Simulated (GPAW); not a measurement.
Crystal: TiO.

```xyz
2
Lattice="3.0310 0.0000 0.0000 -1.5155 2.6249 0.0000 0.0000 0.0000 3.2377" Properties=species:S:1:pos:R:3 pbc="T T T"
Ti    1.5155    0.8750    0.0000
O     0.0000    0.0000    1.6188
```

| Property | Result |
| --- | --- |
| Program | GPAW 26.7.0 |
| Task | relaxation of cell and atoms |
| Functional | PBEsol |
| Potentials or basis | PAW data sets generated in the run's folder for this functional |
| Cutoff | 800 eV |
| Basis | pw |
| k mesh | 9 × 9 × 7 |
| Occupations | fermi-dirac, width 0.05 eV |
| Spin | no spin polarisation |

At the start: pressure -40.3 GPa; volume 12.88 Å³/atom.

Question: Where does the relaxation end?

Answer: Over 8 steps the energy falls by 601.3 meV/atom and the volume is 9.47 Å³/atom (-26.5 %); space group P-6m2 (No. 187, to 0.05 Å).

The path:
```csv
step,energy change (eV),largest force (eV/Å),pressure (GPa),volume (Å³)
1,0.0000,0.0000,-40.28,25.76
2,-0.4353,0.0000,-36.58,24.03
3,-1.1964,0.0000,-3.96,19.20
4,-1.2000,0.0000,2.15,18.76
5,-1.2014,0.0000,0.51,18.87
6,-1.2021,0.0000,-0.08,18.92
7,-1.2026,0.0000,-0.32,18.94
8,-1.2027,0.0000,-0.11,18.93
```

Final structure:
```
Ti O
1.0
     2.79335    0.00000    0.00000
    -1.39668    2.41911    0.00000
     0.00000    0.00000    2.80146
Ti O
1 1
Cartesian
  1.3967 0.8064 0.0000
  0.0000 0.0000 1.4007
```

Caveat: the real-space grid changes only in steps as the cell moves; the volume moved by over 15 % at a fixed basis, so the end points are rough.

The PBEsol cell relaxation behind this (2 atoms in its input) took 87 s (wall time) on one thread of Arm Neoverse V2. The host was shared with other jobs.
